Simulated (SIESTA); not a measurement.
SbAs:

```xyz
2
Lattice="2.0327 1.1736 3.7166 -2.0327 1.1736 3.7166 0.0000 -2.3472 3.7166" Properties=species:S:1:pos:R:3 pbc="T T T"
Sb    0.0000    0.0000    8.5954
As    0.0000    0.0000    2.5544
```

The cell is a database's computed one.

| Item | Value |
| --- | --- |
| Program | SIESTA 5.4.2 |
| Task | relaxation of cell and atoms |
| Functional | vdW-DF-cx |
| Potentials or basis | PseudoDojo 0.4 standard (PBE files) |
| Basis | DZP (energy shift 0.002 Ry) |
| Grid cutoff | 500 Ry |
| Energy shift | 0.002 Ry |
| k mesh | 8 × 8 × 8 |
| Occupations | fermi-dirac, width 0.05 eV |
| Spin | no spin polarisation |

At the start: pressure 1.7 GPa; volume 26.60 Å³/atom.

Question: How do energy, volume and symmetry change on relaxing?

Answer: Over 12 steps the energy falls by 15.2 meV/atom and the volume is 26.55 Å³/atom (-0.2 %); space group R3m (No. 160, to 0.05 Å).

The path:
```
step  energy change (eV)  largest force (eV/Å)  pressure (GPa)  volume (Å³)
   1              0.0000                0.4672            1.65        53.20
   2             -0.0139                0.1804            0.88        53.27
   3             -0.0169                0.0193            0.37        53.33
   4             -0.0176                0.0158            0.23        53.37
   5             -0.0244                0.0929           -0.09        53.73
   6             -0.0232                0.0399            0.06        53.53
   7             -0.0289                0.1099           -0.10        53.50
   8             -0.0303                0.0174            0.05        53.09
   9             -0.0303                0.0130            0.00        53.14
  10             -0.0301                0.0096            0.17        52.98
  11             -0.0303                0.0130           -0.06        53.20
  12             -0.0304                0.0037            0.01        53.09
```

Final structure:
```
Sb As
1.0
     2.06752    1.19368    3.58563
    -2.06752    1.19368    3.58563
     0.00000   -2.38736    3.58563
Sb As
1 1
Direct
  0.76424 0.76424 0.76424
  0.23003 0.23003 0.23003
```

Caveat: semicore shells carry a single zeta, which can move pressures by several GPa and volumes by a few percent; the potentials were made for another functional, which shifts forces and pressure; the basis of atomic orbitals isn't converged, which shifts pressures, moduli and gaps.

The vdW-DF-cx cell relaxation behind this (2 atoms in its input) took 5 min of wall time on one thread of Arm Neoverse V2. Launch command: `siesta SbAs.fdf > SbAs.out 2>&1`. The host was shared, so the time is rough.
